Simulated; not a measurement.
## NbRu across functionals

```yaml
crystal:
  lattice:
    - [3.18400, 0.00000, 0.00000]
    - [0.00000, 3.18400, 0.00000]
    - [0.00000, 0.00000, 3.18400]
  atoms:
    - { symbol: Nb, position: [0.00000, 0.00000, 0.00000] }
    - { symbol: Ru, position: [0.50000, 0.50000, 0.50000] }
```

Atoms are numbered in the order listed.

The cell is COD entry 1523398, as deposited and not checked against the literature; nothing was relaxed.

Spin polarisation is left out, and whether a magnetic state lies lower isn't shown here.

One fixed cell is solved with several functionals by LAPW (all electrons), scalar-relativistically. A positive pressure means that the functional wants a larger cell.

Numerical set-up: a Γ-centred 10×10×10 k mesh, Fermi–Dirac smearing of 0.05 eV, basis error target 0.25 meV/atom, no spin polarisation.

| setting | P (GPa) | lowest level at Γ above −25 eV, from the valence-band top or, without a gap, the Fermi level (eV) |
| --- | --- | --- |
| PBE | -2.19 | -7.52 |
| LDA | -14.23 | -7.54 |
| PBEsol | -9.74 | -7.57 |
| r²SCAN | -5.47 | -8.02 |

Timing: 4 timed runs behind this (inputs of 2 atoms) took 17 to 40 s of wall time each, on one thread (processor not recorded). The program was a development build.
